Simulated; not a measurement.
# GeSe (Fm-3m): notebook

The runs below take GeSe through relaxation of cell and atoms, with BLYP+D3(BJ), BLYP+D4.

Everything below comes from runs of the program. Logs are shortened: lines on timing, memory, paths and dates and some standing lists are left out, and cuts for length are marked.

## Step 1: The structure

The structure is cubic, space group Fm-3m (No. 225). The conventional cell has a = 5.617 Å, b = 5.617 Å, c = 5.617 Å, α = 90.00°, β = 90.00°, γ = 90.00°. Se (site symmetry m-3m) is surrounded by 6 Ge at 2.81 Å. Ge (site symmetry m-3m) has 6 Se at 2.81 Å as nearest neighbours.

Measurements of this composition are mostly on another form, of space group No. 62.

## Step 2: Relaxation of cell and atoms, BLYP+D3(BJ)

Contents of input.yaml:

```yaml
crystal:
  lattice:
    - [0.0, 2.8084536552, 2.8084536552]
    - [2.8084536552, 0.0, 2.8084536552]
    - [2.8084536552, 2.8084536552, 0.0]
  atoms:
    - { symbol: Se, position: [0.5, 0.5, 0.5] }
    - { symbol: Ge, position: [0.0, 0.0, 0.0] }
hamiltonian:
  xc: blyp
  pseudopotentials: { kind: paw }
  dispersion: d3bj
kpoints:
  mp_grid: { grid: [8, 8, 8] }
scf:
  occupations: { method: fermi_dirac, width: 0.05 }
output:
  forces: true
  stress: true
  eigenvalues: true
relax:
  f_tol: 0.01
  max_steps: 40
  cell: { stress_tol: 0.05 }
```

Potentials or basis: built-in PAW.

The run is started by

```sh
$ dft run input.yaml --threads 2 --pin off --max-ram 5632MiB --backend cpu --events-out ev --progress --plain --runs-dir out
```

What it wrote:

```text
Warning: RAYON_NUM_THREADS=2 ignored (pool sized by the plan → 2); use --threads N
Engine: dft, x86_64-unknown-linux-gnu
Pseudopotentials: kind: paw
Pseudopotential: Se, paw, valence charge 16, recommended cutoff 420 eV (normal), Se.paw
Pseudopotential: Ge, paw, valence charge 14, recommended cutoff 420 eV (normal), Ge.paw
Functional definition: BLYP
  parameter beta = 0.0042
  parameter a = 0.04918
  parameter b = 0.132
  parameter c = 0.2533
  parameter d = 0.349
  exchange = b88_x(beta = beta)
  correlation = lyp_c(a = a, b = b, c = c, d = d)
Crystal: 2 atoms, lattice volume = 44.303 Å³
Basis set: ecut = 420 eV, 893 PW (Γ), exchange–correlation on 54×54×54 points (8 copies of the dense FFT grid, shifted against one another)
Bands: 19, of which v1, the nominal top of the filled ones, is band 15 counted from 1 (14 counted from 0)
Symmetry: 48 space group operations
Space group: Fm-3m (ITA 225), of the structure as read, at distance tolerance 3.5e-5 Å
k-points: 29 of 512
Non-local potential: Se, projectors of the file, l = 0: 2, l = 1: 2, l = 2: 3, l = 3: 1
Non-local potential: Ge, projectors of the file, l = 0: 2, l = 1: 2, l = 2: 3, l = 3: 1
PAW form: soft (Blöchl's): semilocal exchange-correlation on the pseudo side does not see the compensation charge
PAW frozen core: Se, regenerated for the run's functional, and the local potential with it (the file was generated under x = pbe(κ = 0.804, μ = 0.2195149727645171), c = pbe(β = 0.06672455060314922))
PAW frozen core: Ge, regenerated for the run's functional, and the local potential with it (the file was generated under x = pbe(κ = 0.804, μ = 0.2195149727645171), c = pbe(β = 0.06672455060314922))
PAW one-centre angular grid: Se, 590 points (default); XC on 64 Gauss nodes
PAW one-centre angular grid: Ge, 590 points (default); XC on 64 Gauss nodes
Initial density: superposition of atomic densities (neutral atoms: chi_scale 0, normalization atom), corrected by the library's trained network
Initial wavefunctions: pseudopotential atomic-orbital guess
Functional: x = b88, c = lyp
SCF iter   1: F=—  HF=-9787.266728 eV  |F-HF|=—  |Δ(HF+E_count)|=         —  Δρ=1.02e-2  dr2=5.36e-2  ethr=1.77e-3  ⟨swp⟩=5.7  Hψ=2502  notcnv=0
preconditioner: auto → none  [insulator: Δε(μ)=0.112 eV  Ē_g=10.233 eV  σ=0.050 eV  W_gap=0.51  n_scr=14 (ndim 8)  ℏωp=17.6 eV  f_vac=0.007  D(μ)=0.12/eV (n_scr^D=0)  ε∞_Penn≈4.0]
SCF iter   2: F=—  HF=-9787.251017 eV  |F-HF|=—  |Δ(HF+E_count)|=   1.57e-2  Δρ=3.90e-3  dr2=7.33e-3  ethr=1.79e-4  ⟨swp⟩=2.0  Hψ=918  notcnv=0
SCF iter   3: F=—  HF=-9787.249002 eV  |F-HF|=—  |Δ(HF+E_count)|=   2.02e-3  Δρ=5.23e-4  dr2=1.86e-4  ethr=2.44e-5  ⟨swp⟩=2.2  Hψ=786  notcnv=0
SCF iter   4: F=—  HF=-9787.248934 eV  |F-HF|=—  |Δ(HF+E_count)|=   6.75e-5  Δρ=2.59e-4  dr2=3.03e-5  ethr=6.21e-7  ⟨swp⟩=2.0  Hψ=986  notcnv=0
SCF iter   5: F=—  HF=-9787.248948 eV  |F-HF|=—  |Δ(HF+E_count)|=   1.41e-5  Δρ=3.61e-5  dr2=2.46e-7  ethr=1.01e-7  ⟨swp⟩=2.0  Hψ=676  notcnv=0
SCF iter   6: F=-9787.248948 eV  HF=-9787.248948 eV  |F-HF|=6.12e-9  |Δ(HF+E_count)|=   2.72e-7  Δρ=7.42e-6  dr2=1.74e-8  ethr=3.33e-10  ⟨swp⟩=5.0  Hψ=2471  notcnv=0
SCF 1 converged in 6 iterations: F = -9787.248948 eV  dr2 = 1.74e-8
relax step   1: F+E_penalty+E_count = -9787.24894814 eV  Δ(F+E_penalty+E_count) = +0.000e0 eV  max|allowed force component| = 4.273e-31 eV/Å  Δτ_max = 0.0000 Å  P = +0.901 GPa  Ω = 44.303 Å³  (6 SCF iters, dr2 threshold 1.00e-7 eV, accepted)
[... 117 lines left out ...]
WARN: dispersion: an atom stands within reach of a switch of its C6 between two reference coordination numbers of its element: through that C6 alone, e_disp changes by 0.025 eV or more while the distances to its neighbours run over a stretch of 0.05 Å that contains this geometry (sites counted from 0 in the run's list of atoms or, in a supercell that it derives, in that cell's: here a list of 2) — site 1 (Ge): coordination number 3.194 (about 2.77 to 3.62 with every neighbour 0.05 Å farther or nearer), switch near 3.408 between the references 2.919 (weight 0.84) and 3.897 (weight 0.16), e_disp changing by some 0.12 eV. This is how the published method behaves, and the energy and the forces stay consistent. Where you compare this geometry's total energy with another's, compare their components.e_disp too, and, where the geometries are yours to choose, keep both on one side of the switch, which a site's coordination number tells: a relaxation that ends in reach of it can search the other side under relax.adjacent_minimum: search, except where no move that the cell, the constraints and the symmetry allow carries the atom there
SCF 11 converged in 3 iterations: F = -9787.322668 eV  dr2 = 4.22e-9
relax step  11: F+E_penalty+E_count = -9787.32266841 eV  Δ(F+E_penalty+E_count) = -1.057e-5 eV  max|allowed force component| = 4.470e-30 eV/Å  Δτ_max = 0.0000 Å  P = +0.009 GPa  Ω = 49.394 Å³  energy of the carried Pulay correction = -7.721e-4 eV  (3 SCF iters, dr2 threshold 3.36e-8 eV, accepted)
Basis set: ecut = 420 eV, 941 PW (Γ), exchange–correlation on 60×60×60 points (8 copies of the dense FFT grid, shifted against one another)
Initial wavefunctions: pseudopotential atomic-orbital guess (no wavefunctions were taken with the density)
iter 1 solved again at ethr=1.99e-7 eV; its pass at ethr=3.10e-3 eV (dr2=5.96e-5 eV) is discarded
SCF iter   1: F=—  HF=-9787.283051 eV  |F-HF|=—  |Δ(HF+E_count)|=         —  Δρ=2.08e-3  dr2=5.14e-5  ethr=1.99e-7  ⟨swp⟩=2.7  Hψ=3674  notcnv=0
preconditioner: auto → none  [insulator: Δε(μ)=0.348 eV  Ē_g=9.602 eV  σ=0.050 eV  W_gap=0.94  n_scr=14 (ndim 8)  ℏωp=16.7 eV  f_vac=0.030  D(μ)=0.02/eV (n_scr^D=0)  ε∞_Penn≈4.0]
SCF iter   2: F=—  HF=-9787.312878 eV  |F-HF|=—  |Δ(HF+E_count)|=   2.98e-2  Δρ=1.04e-3  dr2=1.54e-5  ethr=1.71e-7  ⟨swp⟩=2.0  Hψ=797  notcnv=0
SCF iter   3: F=—  HF=-9787.322763 eV  |F-HF|=—  |Δ(HF+E_count)|=   9.89e-3  Δρ=2.89e-4  dr2=6.39e-6  ethr=5.13e-8  ⟨swp⟩=2.0  Hψ=697  notcnv=0
SCF iter   4: F=—  HF=-9787.323539 eV  |F-HF|=—  |Δ(HF+E_count)|=   7.76e-4  Δρ=3.68e-5  dr2=4.48e-8  ethr=2.13e-8  ⟨swp⟩=2.5  Hψ=801  notcnv=0
SCF iter   5: F=—  HF=-9787.323551 eV  |F-HF|=—  |Δ(HF+E_count)|=   1.18e-5  Δρ=3.82e-6  dr2=4.88e-9  ethr=1.49e-10  ⟨swp⟩=2.0  Hψ=912  notcnv=0
SCF iter   6: F=—  HF=-9787.323551 eV  |F-HF|=—  |Δ(HF+E_count)|=   6.09e-8  Δρ=1.47e-6  dr2=8.47e-10  ethr=1.63e-11  ⟨swp⟩=2.0  Hψ=842  notcnv=0
SCF iter   7: F=-9787.323551 eV  HF=-9787.323551 eV  |F-HF|=1.82e-12  |Δ(HF+E_count)|=   7.70e-9  Δρ=1.17e-7  dr2=4.17e-12  ethr=1.00e-12  ⟨swp⟩=4.0  Hψ=2607  notcnv=0
WARN: dispersion: an atom stands within reach of a switch of its C6 between two reference coordination numbers of its element: through that C6 alone, e_disp changes by 0.025 eV or more while the distances to its neighbours run over a stretch of 0.05 Å that contains this geometry (sites counted from 0 in the run's list of atoms or, in a supercell that it derives, in that cell's: here a list of 2) — site 1 (Ge): coordination number 3.194 (about 2.77 to 3.62 with every neighbour 0.05 Å farther or nearer), switch near 3.408 between the references 2.919 (weight 0.84) and 3.897 (weight 0.16), e_disp changing by some 0.12 eV. This is how the published method behaves, and the energy and the forces stay consistent. Where you compare this geometry's total energy with another's, compare their components.e_disp too, and, where the geometries are yours to choose, keep both on one side of the switch, which a site's coordination number tells: a relaxation that ends in reach of it can search the other side under relax.adjacent_minimum: search, except where no move that the cell, the constraints and the symmetry allow carries the atom there
SCF 12 converged in 7 iterations: F = -9787.323551 eV  dr2 = 4.17e-12
relax step  12: F+E_penalty+E_count = -9787.32355067 eV  Δ(F+E_penalty+E_count) = -8.823e-4 eV  max|allowed force component| = 3.287e-31 eV/Å  Δτ_max = 0.0000 Å  P = +0.023 GPa  Ω = 49.394 Å³  stress off target by 2.34e-2 GPa  SCF on the basis re-selected at this cell (its energy is not comparable with the rows above)  (7 SCF iters)
basis re-selected at this cell: Δ(F+E_penalty+E_count) = -8.823e-4 eV, ΔP = +0.015 GPa vs the last step (what re-selecting the basis moved, of the pressure what is left beyond the Pulay correction that the steps carried, after the strain that the cell walked since its last selection, with what the two solves' SCF thresholds leave and, on support functions, any second-order correction that the steps lacked; it is no measure of the basis error at this ecutwfc). The dense FFT grid was sized anew with the basis: this SCF ran on 30×30×30 points, the steps before it on 27×27×27, so part of this shift can come from that change (see relax.cell in the input reference). This SCF's stress stands 2.34e-2 GPa from its target on what of the cell is left free (relax.cell.stress_tol is 5.00e-2 GPa) and its largest allowed force component is 3.29e-31 eV/Å (relax.f_tol is 1.00e-2 eV/Å): within both
SCF converged after 7 iterations
Free energy (F): -9787.323551 eV
Harris-Foulkes:  -9787.323551 eV  (|F-HF|=1.82e-12)
Internal energy: -9787.323339 eV  (E = F + TS)
E sigma→0 (E₀):  -9787.323445 eV
Entropy (-TS):   -0.000212 eV (-0.106 meV/atom)
Fermi energy:    8.458590 eV
--- Per-component energies (eV) ---
  E_band       = -533.885457
  E_kinetic    = 227.175965
  E_local      = -4731.538016  (includes V_loc(G=0)·N_el)
  E_nonlocal   = -190.553052
  E_hartree    = 2199.808836
  E_xc         = -176.752299
  E_vxc        = -157.428371  (∫ρ·V_xc dr)
  E_paw        = -3949.006382  (= ΣΔE_a)
  E_vpaw       = -81.159386  (= ΣTr[D̂ρ^β])
  E_aug_tail   = -0.000410  (compensation charges beyond the density's cutoff)
  E_ewald      = -3165.278183
  E_disp       = -1.551822  (pairwise vdW)
  E_core_change = 0.372023  (= ΣΔE_core)
  E_smearing   = -0.000212  (= −TS)
  E_closure    = 0.000000  (closes the sum)
  Σ components = -9787.323551   (vs F -9787.323551, Δ=0.00e0)
--- Forces (eV/Å), atoms counted from 1 ---
  atom   1  Se    -0.00000000     0.00000000    -0.00000000
  atom   2  Ge    -0.00000000     0.00000000     0.00000000
  max |Σ_I F_I| component: 9.20e-31 eV/Å
--- Stress (GPa, compression-positive) ---
        0.023375      -0.000000      -0.000000
       -0.000000       0.023375      -0.000000
       -0.000000      -0.000000       0.023375
  P = ⅓ Tr σ = 0.0234 GPa (0.234 kbar)
--- Band table (eV; the first three rows and the last of 29) ---
  k-point 0: bands = ["-39.1984", "-39.1984", "-39.1965", "-39.1965", "-39.1965", "-16.8163", "-16.8163", "-16.8140", "-16.8140", "-16.8140", "-5.6219", "2.3506", "6.4548", "6.4548", "6.4548", "12.1163", "12.1163", "12.1163", "14.9268"]
  k-point 1: bands = ["-39.1984", "-39.1984", "-39.1965", "-39.1965", "-39.1965", "-16.8165", "-16.8165", "-16.8139", "-16.8136", "-16.8136", "-5.4948", "1.8800", "6.4731", "6.4731", "6.7368", "11.4898", "11.5084", "11.5084", "14.9270"]
  k-point 2: bands = ["-39.1984", "-39.1984", "-39.1964", "-39.1964", "-39.1964", "-16.8170", "-16.8170", "-16.8136", "-16.8127", "-16.8127", "-5.1448", "0.8665", "6.5424", "6.5424", "7.2725", "10.3432", "10.4351", "10.4351", "15.3646"]
  k-point 28: bands = ["-39.1984", "-39.1983", "-39.1964", "-39.1964", "-39.1963", "-16.8201", "-16.8161", "-16.8127", "-16.8127", "-16.8098", "-4.1724", "0.3087", "3.7954", "3.7954", "7.5306", "9.5417", "13.6072", "13.6072", "15.6754"]
--- Relaxed structure (11 steps of the walk, 9 accepted, 1 SCFs on fresh bases) ---
  F+E_penalty+E_count = -9787.32355067 eV   max|allowed force component| = 3.287e-31 eV/Å   (the final SCF, on the basis selected at the relaxed cell)
  cell:  # Å, volume = 49.3939 Å³
    - [8.567390381759747e-33, 2.912155358055402, 2.912155358055402]
    - [2.912155358055402, -2.5468898641415512e-33, 2.912155358055402]
    - [2.912155358055402, 2.912155358055402, 7.95514958635824e-33]
  atoms:
    - { symbol: Se, position: [0.5, 0.5, 0.5] }
    - { symbol: Ge, position: [5.000345706878925e-36, -4.286010605873939e-36, -4.2860106058881406e-36] }
```

Wall time 8.2 s (2 threads of Intel Xeon Platinum 8488C (Sapphire Rapids), shared host); peak memory 0.42 GiB.

Results:

```
Free energy                            : -9787.3236 eV
Relaxed volume                         : 24.70 Å³/atom
Relaxed cell                           : a = 4.118 Å, b = 4.118 Å, c = 4.118 Å, α = 60.00°, β = 60.00°, γ = 60.00°
Space group after relaxing (to 0.05 Å) : Fm-3m (No. 225)
Energy gained by relaxing              : 37.3 meV/atom
Ionic steps                            : 10
Pressure after relaxing                : 0.0 GPa
Band gap on the k mesh                 : 0.35 eV, direct
```

Step by step:
```csv
step,energy change (eV),largest force (eV/Å),volume (Å³)
1,0.0000,0.0000,44.30
2,-0.0025,0.0000,45.35
3,-0.0025,0.0000,45.45
4,-0.0027,0.0000,45.81
5,-0.0065,0.0000,46.67
6,-0.0676,0.0000,50.01
7,-0.0735,0.0000,49.28
8,-0.0737,0.0000,49.42
9,-0.0737,0.0000,49.39
10,-0.0746,0.0000,49.39
```

Final structure:
```
CELL_PARAMETERS angstrom
0.00000 2.91216 2.91216
2.91216 0.00000 2.91216
2.91216 2.91216 0.00000
ATOMIC_POSITIONS crystal
Se 0.50000 0.50000 0.50000
Ge 0.00000 0.00000 0.00000
```

Caveat: the plane-wave basis is chosen anew once the cell has moved, so the energies of steps on either side of that aren't comparable; the PAW data sets come from PBE, with cores solved anew for the run's functional, which leaves a small shift of forces and pressure. A k mesh can miss the band edges.

## Step 3: Relaxation of cell and atoms, BLYP+D4

Edit input.yaml of step 2 so:

```diff
@@ -11,3 +11,3 @@
   pseudopotentials: { kind: paw }
-  dispersion: d3bj
+  dispersion: d4
 kpoints:
```

Potentials or basis: built-in PAW.

The run is started by

```sh
$ dft run input.yaml --threads 2 --pin off --max-ram 5632MiB --backend cpu --events-out ev --progress --plain --runs-dir out
```

What it wrote:

```text
Warning: RAYON_NUM_THREADS=2 ignored (pool sized by the plan → 2); use --threads N
[... 12 set-up lines as earlier in the session ...]
Crystal: 2 atoms, lattice volume = 44.303 Å³
Basis set: ecut = 420 eV, 893 PW (Γ), exchange–correlation on 54×54×54 points (8 copies of the dense FFT grid, shifted against one another)
Bands: 19, of which v1, the nominal top of the filled ones, is band 15 counted from 1 (14 counted from 0)
[... 2 set-up lines as earlier in the session ...]
k-points: 29 of 512
[... 4 set-up lines as earlier in the session ...]
[... 112 lines left out ...]
  E_xc         = -177.146428
  E_vxc        = -157.972344  (∫ρ·V_xc dr)
  E_paw        = -3949.051516  (= ΣΔE_a)
  E_vpaw       = -81.222724  (= ΣTr[D̂ρ^β])
  E_aug_tail   = -0.000357  (compensation charges beyond the density's cutoff)
  E_ewald      = -3201.974984
  E_disp       = -1.492686  (pairwise vdW)
  E_core_change = 0.372023  (= ΣΔE_core)
  E_smearing   = -0.000389  (= −TS)
  E_closure    = -0.000000  (closes the sum)
  Σ components = -9787.254626   (vs F -9787.254626, Δ=0.00e0)
--- Forces (eV/Å), atoms counted from 1 ---
  atom   1  Se    -0.00000000     0.00000000    -0.00000000
  atom   2  Ge    -0.00000000     0.00000000     0.00000000
  max |Σ_I F_I| component: 2.05e-29 eV/Å
--- Stress (GPa, compression-positive) ---
        0.003469      -0.000000      -0.000000
       -0.000000       0.003469      -0.000000
       -0.000000      -0.000000       0.003469
  P = ⅓ Tr σ = 0.0035 GPa (0.035 kbar)
--- Band table (eV; the first three rows and the last of 29) ---
  k-point 0: bands = ["-38.7947", "-38.7947", "-38.7925", "-38.7925", "-38.7925", "-16.3123", "-16.3123", "-16.3093", "-16.3093", "-16.3093", "-5.3765", "2.9757", "6.8558", "6.8558", "6.8558", "12.7233", "12.7233", "12.7233", "15.3652"]
  k-point 1: bands = ["-38.7946", "-38.7946", "-38.7925", "-38.7925", "-38.7925", "-16.3125", "-16.3125", "-16.3091", "-16.3089", "-16.3089", "-5.2418", "2.4420", "6.8730", "6.8730", "7.1845", "12.0716", "12.0716", "12.0754", "15.3757"]
  k-point 2: bands = ["-38.7946", "-38.7946", "-38.7925", "-38.7924", "-38.7924", "-16.3131", "-16.3131", "-16.3089", "-16.3078", "-16.3078", "-4.8689", "1.3252", "6.9408", "6.9408", "7.7768", "10.9004", "10.9437", "10.9437", "15.8460"]
  k-point 28: bands = ["-38.7947", "-38.7946", "-38.7924", "-38.7924", "-38.7922", "-16.3169", "-16.3120", "-16.3077", "-16.3077", "-16.3044", "-3.8079", "0.7162", "4.0719", "4.0719", "8.0128", "10.0504", "14.2630", "14.2630", "16.2013"]
--- Relaxed structure (6 steps of the walk, 4 accepted, 1 SCFs on fresh bases) ---
  F+E_penalty+E_count = -9787.25462575 eV   max|allowed force component| = 3.418e-30 eV/Å   (the final SCF, on the basis selected at the relaxed cell)
  cell:  # Å, volume = 47.7151 Å³
    - [-4.203681887100468e-34, 2.878780085806113, 2.878780085806113]
    - [2.878780085806113, -1.0827665970287073e-34, 2.878780085806113]
    - [2.878780085806113, 2.878780085806113, -1.5923037602798719e-34]
  atoms:
    - { symbol: Se, position: [0.49999999999999994, 0.49999999999999994, 0.49999999999999994] }
    - { symbol: Ge, position: [1.7144042423677482e-35, -1.4286702019731238e-35, -2.714473383748935e-35] }
```

It took 5.3 s on 2 threads of Intel Xeon Platinum 8488C (Sapphire Rapids), shared host; peak memory 0.41 GiB.

Results:

```yaml
Free_energy: -9787.2546 eV
Relaxed_volume: 23.86 Å³/atom
Relaxed_cell: a = 4.071 Å, b = 4.071 Å, c = 4.071 Å, α = 60.00°, β = 60.00°, γ = 60.00°
Space_group_after_relaxing_to_0.05_Å: Fm-3m (No. 225)
Energy_gained_by_relaxing: 57.4 meV/atom
Ionic_steps: 5
Pressure_after_relaxing: 0.0 GPa
Band_gap_on_the_k_mesh: 0.26 eV, direct
```

Step by step:
| step | energy change (eV) | largest force (eV/Å) | volume (Å³) |
| --- | --- | --- | --- |
| 1 | 0.0000 | 0.0000 | 44.30 |
| 2 | -0.1111 | 0.0000 | 47.32 |
| 3 | -0.1135 | 0.0000 | 47.91 |
| 4 | -0.1142 | 0.0000 | 47.72 |
| 5 | -0.1147 | 0.0000 | 47.72 |

Final structure:
```yaml
crystal:
  lattice:
    - [0.00000, 2.87878, 2.87878]
    - [2.87878, 0.00000, 2.87878]
    - [2.87878, 2.87878, 0.00000]
  atoms:
    - { symbol: Se, position: [0.50000, 0.50000, 0.50000] }
    - { symbol: Ge, position: [0.00000, 0.00000, 0.00000] }
```

Levels at points of the mesh, in eV from the valence-band top:
```csv
k point,band 13,band 14,band 15,band 16,band 17,band 18
"(0.00, 0.00, 0.00)",-2.00,-2.00,-2.00,3.86,3.86,3.86
"(0.00, 0.00, -0.50)",-1.72,-1.72,0.00,0.26,0.84,0.84
"(0.00, -0.50, -0.50)",-5.59,-3.64,-3.64,3.61,5.20,5.20
```

Caveat: the plane-wave basis is chosen anew once the cell has moved, so the energies of steps on either side of that aren't comparable; the PAW data sets come from PBE, with cores solved anew for the run's functional, which leaves a small shift of forces and pressure. A k mesh can miss the band edges.
